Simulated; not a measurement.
**Strain response of ScPd3**

These are results of DFT r2SCAN, scalar-relativistic, plane waves, PAW, not measurements. Settings: 500 eV cutoff, 14×14×14 k-mesh, Gaussian smearing of 0.10 eV, no spin polarisation.

The relaxed crystal:

```yaml
crystal:
  lattice:
    - [3.97410, 0.00000, 0.00000]
    - [0.00000, 3.97410, 0.00000]
    - [0.00000, 0.00000, 3.97410]
  atoms:
    - { symbol: Sc, position: [0.00000, 0.00000, 0.00000] }
    - { symbol: Pd, position: [0.00000, 0.50000, 0.50000] }
    - { symbol: Pd, position: [0.50000, 0.00000, 0.50000] }
    - { symbol: Pd, position: [0.50000, 0.50000, 0.00000] }
```

Deformation: all cell vectors scaled alike, the atoms relaxed, all within the symmetry that the strain leaves. Energies are extrapolated to zero smearing. Stress is positive in compression, on the Cartesian axes of the cell above.

Strains computed: -6.0, -4.0, -2.0, +2.0, +4.0, +6.0 %.

(1) At which strain does the energy stand 29.9 meV/atom over the relaxed crystal with σxx = 11.10, σyy = 11.10, σzz = 11.10 GPa?

## Answers

(1) -2.0 %.

Cost: 7 runs of about 4.2 core-minutes in all, on Arm Neoverse V1 (shared hosts).